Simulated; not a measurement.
## TiO$_{2}$: one atom moved along a line

These are results of DFT PBE+U, scalar-relativistic, plane waves, PAW, not measurements. The runs took a 420 eV cutoff, a Γ-centred 8×8×8 mesh and Gaussian smearing (0.05 eV). U_eff on d shells: Ti 4 eV. No spin polarisation. Energies are free energies at this smearing, counted from the undisturbed cell; pressure is positive in compression.

The undisturbed cell (relaxed at this level):

```
Ti O
1.0
    -1.90894    1.90894    4.88836
     1.90894   -1.90894    4.88836
     1.90894    1.90894   -4.88836
Ti O
2 4
Direct
  0.00000 0.00000 0.00000
  0.75000 0.25000 0.50000
  0.20528 0.20528 0.00000
  0.95528 0.45528 0.50000
  0.54472 0.04472 0.50000
  0.79472 0.79472 0.00000
```

Atom 3 (O) is moved by x along the Cartesian unit vector (0.577, 0.577, 0.577); the cell and all other atoms stay fixed.

```tsv
x (Å)	ΔE (meV/cell)	force along x on the moved atoms (eV/Å)	pressure (GPa)	gap on the mesh (eV)
-0.1000	51.8	1.05	1.0	2.71
-0.0600	?	0.62	?	2.68
0.0000	0.0	0.00	0.0	2.65
0.0800	31.6	-0.78	-0.3	2.59
```

Q: Give the withheld values.

A: ΔE (meV/cell) at x (Å) = -0.0600: 18.4; pressure (GPa) at x (Å) = -0.0600: 0.5.

Of two of the runs behind this (PBE+U single point; inputs of 6 atoms), the shorter took 9.7 s of wall time and the longer 70 s, on one thread of Arm Neoverse V2. Launch command: `dft run input.yaml --threads 1 --pin off --max-ram 2560MiB --backend cpu --events-out ev --progress --plain --runs-dir out`. The hosts were shared, and the program was a development build.
